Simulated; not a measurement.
Crystal: CrAgO2.

```
Ag Cr O
1.0
     1.49250    0.86170    6.17000
    -1.49250    0.86170    6.17000
     0.00000   -1.72339    6.17000
Ag Cr O
1 1 2
Direct
  0.00000 0.00000 0.00000
  0.50000 0.50000 0.50000
  0.88810 0.88810 0.88810
  0.11190 0.11190 0.11190
```

Base run:

| Item | Value |
| --- | --- |
| Program | unnamed code |
| Functional | LDA |
| Potentials or basis | built-in PAW |
| Cutoff | 420 eV (not typed: the program's choice for these potentials) |
| k mesh | 10 × 10 × 10 |
| Occupations | fermi-dirac, width 0.05 eV |
| Spin | collinear spin, ferromagnetic start |
| Starting moments | [0.0, 3.0, 0.0, 0.0] μB |

Its results: band gap on the k mesh 0.34 eV, indirect (least direct gap 0.66 eV); pressure -9.7 GPa; net moment 3.00 μB per cell; site moments Ag +0.02; Cr +2.39; O +0.01 μB; largest force 0.769 eV/Å.

Question: The run is repeated on the same cell with these changes: functional from LDA to PBEsol. What comes out?

Answer: Band gap on the k mesh 0.50 eV, indirect (least direct gap 0.81 eV); pressure -3.4 GPa; net moment 3.00 μB per cell; site moments Ag +0.02; Cr +2.40; O +0.00 μB; largest force 0.667 eV/Å.

PBEsol binds less tightly than LDA, so the same cell stands under more pressure.

Caveats: a cell with one magnetic atom can't hold antiferromagnetic order, which such compounds often take; the PAW data sets come from PBE, with cores solved anew for the run's functional, which leaves a small shift of forces and pressure.

Wall times with 4 atoms in the input: PBEsol band structure, 13 s; LDA band structure, 15 s. They ran on 2 threads of AMD EPYC 7R43 (Zen 3). Launch command: `dft run input.yaml --threads 2 --pin off --max-ram 5632MiB --backend cpu --events-out ev --progress --plain --runs-dir out`. This isn't a like-for-like benchmark. The hosts were shared, and the program was a development build.
